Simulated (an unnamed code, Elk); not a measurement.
# Deep levels in HfPt

```xyz
2
Lattice="3.2300 0.0000 0.0000 0.0000 3.2300 0.0000 0.0000 0.0000 3.2300" Properties=species:S:1:pos:R:3 pbc="T T T"
Hf    0.0000    0.0000    0.0000
Pt    1.6150    1.6150    1.6150
```

Atom numbers follow the list: Hf1, Pt2.

The geometry is COD entry 1522741, unchecked; take it as a test cell.

Level of theory: DFT, PBE, all-electron APW+lo, Dirac cores, scalar-relativistic bands in Elk 11.2.3 with local patches.

Numerical set-up: a Γ-centred 9×9×9 k mesh, Fermi–Dirac smearing of 0.0544 eV, R·Kmax = 8 on the mean sphere radius, lmax = 10, no spin polarisation; the unnamed code's LAPW agrees with Elk's plain run of this crystal in finding no gap (where the two part, Elk's levels and gaps are left out).

Levels are Kohn–Sham eigenvalues in eV below the Fermi level. Cores are solved by the Dirac equation on point nuclei, without Breit or QED terms; the bands are scalar-relativistic. These are initial-state values: measured binding energies are usually larger (except deep s levels of the heaviest atoms), while splittings and shifts carry over better.

Hf1 (sphere radius 2.43 bohr, 69.55 e inside): 1s 65197.7, 2s 11139.3, 2p1/2 10637.6, 2p3/2 9445.7, 3s 2534.7, 3p1/2 2312.5, 3p3/2 2057.0, 3d3/2 1681.49, 3d5/2 1625.78, 4s 507.10, 4p1/2 416.11, 4p3/2 357.65, 4d3/2 208.24, 4d5/2 197.53
Pt2 (sphere radius 2.43 bohr, 76.43 e inside): 1s 78313.6, 2s 13745.4, 2p1/2 13172.1, 2p3/2 11442.8, 3s 3226.9, 3p1/2 2970.0, 3p3/2 2589.8, 3d3/2 2163.0, 3d5/2 2081.1, 4s 691.67, 4p1/2 582.74, 4p3/2 492.20, 4d3/2 314.04, 4d5/2 297.20, 5s 99.17

Question: What are the spin–orbit splittings of the core shells of Hf1?

Answer: 2p 1191.9 eV, 3p 255.5 eV, 3d 55.7 eV, 4p 58.5 eV, 4d 10.7 eV.

Shifts from these values (positive: deeper below the Fermi level) under changes of the run:

```tsv
change	Hf1 1s (eV)	Hf1 4d5/2 (eV)	Pt2 1s (eV)	Pt2 5s (eV)
functional revPBE	+1.73	+0.06	+1.89	-0.01
volume scaled by 0.98	-0.06	-0.05	+0.06	+0.08
volume scaled by 1.02	+0.06	+0.05	-0.06	-0.07
volume scaled by 1.04	+0.12	+0.10	-0.11	-0.14
functional PBEsol	-24.68	-0.23	-27.79	+0.02
volume scaled by 0.96	-0.11	-0.10	+0.12	+0.15
```

Wall time of the runs with 2 atoms in the input: unnamed code, 25 s. They ran on one thread of various Arm Neoverse and Intel Xeon processors (where recorded). Some hosts were shared, so the times are rough. The unnamed code was a development build.
